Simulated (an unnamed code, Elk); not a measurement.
**Do two all-electron codes agree on Rb?**

```xyz
2
Lattice="-2.3790 2.3790 8.4887 2.3790 -2.3790 8.4887 2.3790 2.3790 -8.4887" Properties=species:S:1:pos:R:3 pbc="T T T"
Rb    2.3790    0.0000    4.2443
Rb    0.0000    0.0000    8.4887
```

Atoms are numbered in the order listed.

The conventional cell has a = 4.758 Å, b = 4.758 Å, c = 16.977 Å, α = 90.00°, β = 90.00°, γ = 90.00°.

The cell is the one relaxed in the Materials Project (mp-639736), not relaxed further here; entries there can be hypothetical.

All numbers are computed: DFT, PBE, all-electron LAPW, scalar-relativistic (unnamed code); DFT, PBE, all-electron APW+lo, Dirac cores, scalar-relativistic bands (Elk 11.2.3 with local patches).

For LAPW: a Γ-centred 12×12×12 k mesh, Fermi–Dirac smearing of 0.03 eV, basis error target 0.5 meV/atom, no spin polarisation. Elk uses a Γ-centred 9×9×9 k mesh, Fermi–Dirac smearing of 0.0272 eV, R·Kmax = 8 on the mean sphere radius, lmax = 10; local orbitals for empty d or f shells were added to the species files.

Levels are in eV from the Fermi level of each run, named by the unnamed code's filling and matched by band index.

Task: Give the gap or its absence and band levels at some symmetry points as each program finds them.

Result: Gap: none: bands cross the Fermi level, a metal.
```csv
quantity,unnamed code,Elk,difference
"third level below zero at S (0.270, 0.730, -0.270)",-13.048,-13.051,-0.003
"highest filled level at S (0.270, 0.730, -0.270)",-13.025,-13.028,-0.003
"lowest empty level at S (0.270, 0.730, -0.270)",0.013,0.014,+0.001
"third empty level at S (0.270, 0.730, -0.270)",0.396,0.399,+0.003
"third level below zero at P (0.250, 0.250, 0.250)",-13.116,-13.119,-0.003
"highest filled level at P (0.250, 0.250, 0.250)",-13.057,-13.059,-0.002
"lowest empty level at P (0.250, 0.250, 0.250)",1.038,1.040,+0.002
"third empty level at P (0.250, 0.250, 0.250)",1.633,1.634,+0.001
"third level below zero at S0 (-0.270, 0.270, 0.270)",-13.048,-13.051,-0.003
"highest filled level at S0 (-0.270, 0.270, 0.270)",-13.025,-13.028,-0.003
"lowest empty level at S0 (-0.270, 0.270, 0.270)",0.013,0.014,+0.001
"third empty level at S0 (-0.270, 0.270, 0.270)",0.396,0.399,+0.003
```

Task: How closely do the listed levels (all under 8 eV) agree, and where least?

Result: On average within 2 meV; the largest difference is 3 meV, for the third empty level at S (0.270, 0.730, -0.270). Mesh, smearing or basis can differ between the runs, so the differences give a measure of numerical error and don't rank the programs.

Wall time of the runs with 2 atoms in the input: unnamed code, 20 s on one thread (processor not recorded). Some hosts were shared, and the unnamed code was a development build.
